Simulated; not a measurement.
Input, command and steps of a relaxation.

```yaml
crystal:
  lattice:
    - [3.4386102446, 0.0, 0.0]
    - [-1.7193051223, 2.9779238255, 0.0]
    - [0.0, 0.0, 13.3853076168]
  atoms:
    - { symbol: Te, position: [0.3333333333, 0.6666666667, 0.3852437087] }
    - { symbol: Te, position: [0.6666666667, 0.3333333333, 0.6147562913] }
    - { symbol: Te, position: [0.6666666667, 0.3333333333, 0.8852437087] }
    - { symbol: Te, position: [0.3333333333, 0.6666666667, 0.1147562913] }
    - { symbol: W, position: [0.3333333333, 0.6666666667, 0.75] }
    - { symbol: W, position: [0.6666666667, 0.3333333333, 0.25] }
basis:
  ecutwfc: 420
kpoints:
  mp_grid: { grid: [12, 12, 2] }
hamiltonian:
  xc: pbe
  dispersion: d3bj
scf:
  occupations: { method: gaussian, width: 0.02 }
output:
  forces: true
  stress: true
  eigenvalues: true
relax:
  adjacent_minimum: "off"
  f_tol: 0.01
  max_steps: 30
  cell: { stress_tol: 0.1, fix: [volume] }
```

```bash
dft run input.yaml --threads 1 --pin off --max-ram 2560MiB --backend cpu --events-out ev --progress --plain --runs-dir out
```

Level of theory: DFT PBE+D3(BJ), scalar-relativistic, plane waves, PAW.

The volume is held at 0.94 times that of the relaxed cell.

Of 6 frames 5 are shown, positions in Å and forces in eV/Å; the SCF threshold varies from step to step. Steps run on the plane waves of an earlier cell, with a Pulay correction in the pressure. The basis is chosen afresh for the last frame, the zero of the energies, and at times for earlier ones too; energy and pressure step there, also at an unchanged geometry. The mark taken_back stands on steps that the optimiser undid.

```xyz
6
Lattice="3.4386 0.0000 0.0000 -1.7193 2.9779 0.0000 0.0000 0.0000 13.3853" Properties=species:S:1:pos:R:3:forces:R:3 pbc="T T T" step=1 free_energy_over_end_meV_per_atom=4.73 pressure_GPa=5.76
Te    0.0000    1.9853    5.1566    0.0000    0.0000    0.4937
Te    1.7193    0.9926    8.2287    0.0000    0.0000   -0.4937
Te    1.7193    0.9926   11.8493    0.0000    0.0000    0.4937
Te    0.0000    1.9853    1.5360    0.0000    0.0000   -0.4937
W     0.0000    1.9853   10.0390    0.0000    0.0000    0.0000
W     1.7193    0.9926    3.3463    0.0000    0.0000    0.0000
6
Lattice="3.4664 0.0000 0.0000 -1.7332 3.0020 0.0000 0.0000 0.0000 13.1719" Properties=species:S:1:pos:R:3:forces:R:3 pbc="T T T" step=2 free_energy_over_end_meV_per_atom=60.99 pressure_GPa=-2.35 taken_back
Te    0.0000    2.0013    5.2175    0.0000    0.0000   -1.6661
Te    1.7332    1.0007    7.9544    0.0000    0.0000    1.6661
Te    1.7332    1.0007   11.8034    0.0000    0.0000   -1.6661
Te    0.0000    2.0013    1.3685    0.0000    0.0000    1.6661
W     0.0000    2.0013    9.8789    0.0000    0.0000    0.0000
W     1.7332    1.0007    3.2930    0.0000    0.0000    0.0000
6
Lattice="3.4400 0.0000 0.0000 -1.7200 2.9791 0.0000 0.0000 0.0000 13.3745" Properties=species:S:1:pos:R:3:forces:R:3 pbc="T T T" step=3 free_energy_over_end_meV_per_atom=0.13 pressure_GPa=3.50
Te    0.0000    1.9861    5.1844    0.0000    0.0000   -0.0546
Te    1.7200    0.9930    8.1900    0.0000    0.0000    0.0546
Te    1.7200    0.9930   11.8717    0.0000    0.0000   -0.0546
Te    0.0000    1.9861    1.5028    0.0000    0.0000    0.0546
W     0.0000    1.9861   10.0308    0.0000    0.0000    0.0000
W     1.7200    0.9930    3.3436    0.0000    0.0000    0.0000
6
Lattice="3.4531 0.0000 0.0000 -1.7265 2.9905 0.0000 0.0000 0.0000 13.2734" Properties=species:S:1:pos:R:3:forces:R:3 pbc="T T T" step=4 free_energy_over_end_meV_per_atom=0.30 pressure_GPa=3.63 taken_back
Te    0.0000    1.9936    5.1477    0.0000    0.0000    0.0018
Te    1.7265    0.9968    8.1257    0.0000    0.0000   -0.0018
Te    1.7265    0.9968   11.7844    0.0000    0.0000    0.0018
Te    0.0000    1.9936    1.4890    0.0000    0.0000   -0.0018
W     0.0000    1.9936    9.9550    0.0000    0.0000    0.0000
W     1.7265    0.9968    3.3183    0.0000    0.0000    0.0000
6
Lattice="3.4442 0.0000 0.0000 -1.7221 2.9828 0.0000 0.0000 0.0000 13.3416" Properties=species:S:1:pos:R:3:forces:R:3 pbc="T T T" step=6 free_energy_over_end_meV_per_atom=0.00 pressure_GPa=3.68
Te    0.0000    1.9885    5.1704    0.0000    0.0000   -0.0004
Te    1.7221    0.9943    8.1712    0.0000    0.0000    0.0004
Te    1.7221    0.9943   11.8412    0.0000    0.0000   -0.0004
Te    0.0000    1.9885    1.5004    0.0000    0.0000    0.0004
W     0.0000    1.9885   10.0062    0.0000    0.0000    0.0000
W     1.7221    0.9943    3.3354    0.0000    0.0000    0.0000
```

It took 89 s on 1 thread of Arm Neoverse V2 (shared host), peak memory 0.52 GiB.

Spin–orbit coupling is left out, which can shift energies with elements as heavy as these.